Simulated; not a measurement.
**What is wrong with this input? (Sc2Al)**

Someone meant to compute Sc2Al with PBE, plane waves and PAW and wrote this input.

```yaml
crystal:
  lattice:
    - [4.8926114005, 0.0, 0.0]
    - [-2.4463057002, 4.2371257637, 0.0]
    - [0.0, 0.0, 6.16142057]
  atoms:
    - { symbol: Sc, position: [0.0, 0.0, 0.0] }
    - { symbol: Sc, position: [0.0, 0.0, 0.5] }
    - { symbol: Sc, position: [0.3333333333, 0.6666666667, 0.75] }
    - { symbol: Sc, position: [0.6666666667, 0.3333333333, 0.25] }
    - { symbol: Al, position: [0.3333333333, 0.6666666667, 0.25] }
    - { symbol: Al, position: [0.6666666667, 0.3333333333, 0.75] }
basis:
  ecutwfc: 420
kpoints:
  mp_grid: { grid: [12, 12, 6] }
hamiltonian:
  xc: pbe
scf:
  occupations: { method: gaussian, width: 0.1 }
  max_iter: 2
  convergence: { accept_max_iter: true }
  initial_density: { chi_scale: 0, normalization: atom }
output:
  forces: true
  stress: true
  eigenvalues: true
```

Command:

```bash
dft run input.yaml --threads 1 --pin off --max-ram 2560MiB --backend cpu --events-out ev --progress --plain --runs-dir out
```

The program printed (HF is the Harris–Foulkes energy, dr2 the density residual in eV):

```text
Warning: output.stress: scf.convergence.accept_max_iter lets an SCF close with its threshold on dr2 unmet. What such a close leaves in the stress no threshold then bounds, and a free energy that looks settled does not show it. To mend it, remove scf.convergence.accept_max_iter
Pseudopotential: Sc, paw, valence charge 11, recommended cutoff 420 eV (normal)
Pseudopotential: Al, paw, valence charge 3, recommended cutoff 420 eV (normal)
Crystal: 6 atoms, lattice volume = 127.730 Å³
Basis set: ecut = 420 eV, 2463 PW (Γ), exchange–correlation on 72×72×90 points (8 copies of the dense FFT grid, shifted against one another)
Bands: 31, of which v1, the nominal top of the filled ones, is band 25 counted from 1 (24 counted from 0)
Symmetry: 24 space group operations
Space group: P63/mmc (ITA 194), of the structure as read, at distance tolerance 5.0e-5 Å
k-points: 76 of 864
Initial density: superposition of atomic densities
SCF iter   1: HF=-9620.801971 eV  Δρ=2.79e-2  dr2=1.50e0
SCF iter   2: F=-9620.286714 eV  HF=-9620.446524 eV  Δρ=1.42e-2  dr2=3.46e-1
stopped at the declared iteration budget: scf.max_iter = 2 spent with dr2 = 3.5e-1 eV against the standard gate 1.0e-7 eV (scf.convergence.accept_max_iter; the run is reported unconverged — every observable carries the unconverged density's error)
SCF 1 stopped at its iteration budget after 2 iterations (unconverged): F = -9620.286714 eV  dr2 = 3.46e-1
SCF stopped at the declared iteration budget after 2 iterations (unconverged)
Free energy (F): -9620.286714 eV
E sigma→0 (E₀):  -9620.268359 eV
Entropy (-TS):   -0.036711 eV (-6.119 meV/atom)
Fermi energy:    9.244358 eV
--- Forces (eV/Å), atoms counted from 1 ---
  atom   1  Sc     0.00000000     0.00000000    -0.00000000
  atom   2  Sc     0.00000000     0.00000000     0.00000000
  atom   3  Sc    -0.00000000     0.00000000     0.00000000
  atom   4  Sc     0.00000000    -0.00000000    -0.00000000
  atom   5  Al     0.00000000    -0.00000000     0.00000000
  atom   6  Al    -0.00000000     0.00000000    -0.00000000
--- Stress (GPa, compression-positive) ---
        0.299102       0.000000      -0.000000
        0.000000       0.299102       0.000000
       -0.000000       0.000000       0.695669
  P = ⅓ Tr σ = 0.4313 GPa (4.313 kbar)
```

Problem. Which fault does the input hold?
A. A total moment locked at a wrong value
B. Cartesian positions typed as fractional ones
C. A key that the program doesn't know
D. Lattice vectors in bohr read as angstrom
E. An unconverged density accepted at the iteration limit

Solution. E. The numbers come from a density that isn't self-consistent. The cure is a higher limit and no acceptance.

Fix (which also takes the starting density of the reference run):

```diff
 scf:
-  max_iter: 2
-  convergence: { accept_max_iter: true }
-  initial_density: { chi_scale: 0, normalization: atom }
```

Result of the mended run: no gap, a pressure of 0.17 GPa.

Time of the mended run: 19 s on 1 thread of Arm Neoverse V2, with other jobs on the host, peak memory 0.49 GiB.